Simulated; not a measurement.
**NiH: a hydrostatic pressure series**

One table from this session's results is given with a row withheld; the runs are named, their logs left out.

Program: an electronic-structure code. Level of theory: DFT PBE, scalar-relativistic, plane waves, PAW. These are calculated values, not measurements.

2 further runs of the same task are left out: 2 set aside as unsound or not needed.

## Starting point

The structure is cubic, space group Fm-3m (No. 225). The conventional cell has a = 3.722 Å, b = 3.722 Å, c = 3.722 Å, α = 90.00°, β = 90.00°, γ = 90.00°. Around Ni (site symmetry m-3m) lie 6 H at 1.86 Å. H (site symmetry m-3m) has 6 Ni at 1.86 Å as nearest neighbours.

As a file:

```
CELL_PARAMETERS angstrom
0.00000 1.86099 1.86099
1.86099 0.00000 1.86099
1.86099 1.86099 0.00000
ATOMIC_POSITIONS crystal
Ni 0.00000 0.00000 0.00000
H 0.50000 0.50000 0.50000
```

It goes back to an entry of the Materials Project, which need not be the stable form.

It is the result of an earlier relaxation at this level (volume 6.45 Å³/atom; gap on the mesh: none (metal)).

Set-up of the first run:

File input.yaml:

```yaml
crystal:
  lattice:
    - [0.0, 1.8673606265, 1.8673606265]
    - [1.8673606265, 0.0, 1.8673606265]
    - [1.8673606265, 1.8673606265, 0.0]
  atoms:
    - { symbol: Ni, position: [0.0, 0.0, 0.0] }
    - { symbol: H, position: [0.5, 0.5, 0.5] }
basis:
  ecutwfc: 420
kpoints:
  mp_grid: { grid: [20, 20, 20] }
hamiltonian:
  xc: pbe
scf:
  occupations: { method: gaussian, width: 0.1 }
output:
  forces: true
  stress: true
  eigenvalues: true
relax:
  adjacent_minimum: "off"
  f_tol: 0.008
  max_steps: 50
  cell: { stress_tol: 0.08, p_target: -1.0 }
```

The run is started by

```sh
dft run input.yaml --threads 1 --pin off --max-ram 1331MiB --backend cpu --events-out ev --progress --plain --runs-dir out
```

Steps of the session up to this table: Relaxing at -1 GPa; 1 GPa; 4 GPa; 12 GPa; Target pressure 25 GPa; Relaxing at 50 GPa; 90 GPa.

One table of the session follows, with a row left open; its other results are not shown here.

Lengths are those of the vectors of the cell that was run:

| P (GPa) | V (Å³/atom) | a (Å) | b (Å) | c (Å) | ΔH (eV/atom) |
| --- | --- | --- | --- | --- | --- |
| -1 | 6.48 | 2.637 | 2.637 | 2.637 | -0.040 |
| 0 | 6.45 | 2.632 | 2.632 | 2.632 | 0.000 |
| 1 | 6.41 | 2.628 | 2.628 | 2.628 | 0.040 |
| 4 | 6.32 | 2.615 | 2.615 | 2.615 | 0.159 |
| 12 | 6.11 | 2.585 | 2.585 | 2.585 | 0.470 |
| 25 | 5.83 | 2.545 | 2.545 | 2.545 | 0.953 |
| 50 | ? | ? | ? | ? | ? |
| 90 | 4.99 | 2.417 | 2.417 | 2.417 | 3.127 |

Estimate the missing values for P (GPa) = 50.

Worked estimate for «V (Å³/atom)». A straight line through the neighbours (25, 5.83) and (90, 4.99) gives 5.83 + (4.99 − 5.83) × (50 − 25) / (90 − 25) = 5.51; a parabola fitted to 3 rows on both sides gives 5.40.

As computed: V (Å³/atom): 5.43; a (Å): 2.486; b (Å): 2.486; c (Å): 2.486; ΔH (eV/atom): 1.830. In «V (Å³/atom)» the line misses by +0.08 and the parabola by -0.03.

ΔH is E + PV over the energy at zero pressure; a, b and c are the vectors of the computed cell. 

Limits of these values: Other structures may take over in this range; these runs cannot find them. The final runs have no spin polarisation, so no magnetic state was tried and one may lie lower.

Cost: 8 timed runs behind this (inputs of 2 atoms) needed 7.1 to 15 s of wall time each (median 14 s), on one thread of Arm Neoverse V1 (where recorded). For example: PBE cell relaxation, 7.1 s. Some hosts were shared with other jobs. The program was a development build.
